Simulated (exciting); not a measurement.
# MgRh: energy against volume and a worked fit

```xyz
2
Lattice="3.0992 0.0000 0.0000 0.0000 3.0992 0.0000 0.0000 0.0000 3.0992" Properties=species:S:1:pos:R:3 pbc="T T T"
Rh    1.5496    1.5496    1.5496
Mg    0.0000    0.0000    0.0000
```

The cell was scaled at fixed shape and fractions and run with exciting, all-electron LAPW+lo, shipped species files, valence relativity iora*; PBEsol, k mesh 9 × 9 × 9 on the cell of 2 atoms, fermi-dirac occupations of 0.05 eV, no spin polarisation, no spin-orbit coupling. Energies are those that the program minimises, any entropy of the smearing included. For a metal such a mesh isn't converged to the digits shown.

```tsv
V (Å³/atom)	energy over the lowest row (meV/atom)
13.9909	12.85
14.2886	3.95
14.5863	0.00
14.8840	?
15.1817	7.17
15.4793	16.88
15.7770	30.12
```

Fit the third-order Birch-Murnaghan form, give V0, B0 and B′, and predict the energy left open.

With y = (V0/V)^(2/3), E = E0 + (9 V0 B0/16) [(y - 1)³ B′ + (y - 1)² (6 - 4y)]. Least squares through the rows shown give V0 = 14.6533 Å³/atom, E0 = 0.03 meV, B0 = 127.2 GPa (1 eV/Å³ = 160.218 GPa) and B′ = 4.17, with a largest miss of 0.16 meV, so B0 and B′ are loose. At V = 14.8840 the form with these constants gives 1.43 meV; the run gave 1.13 meV an atom.
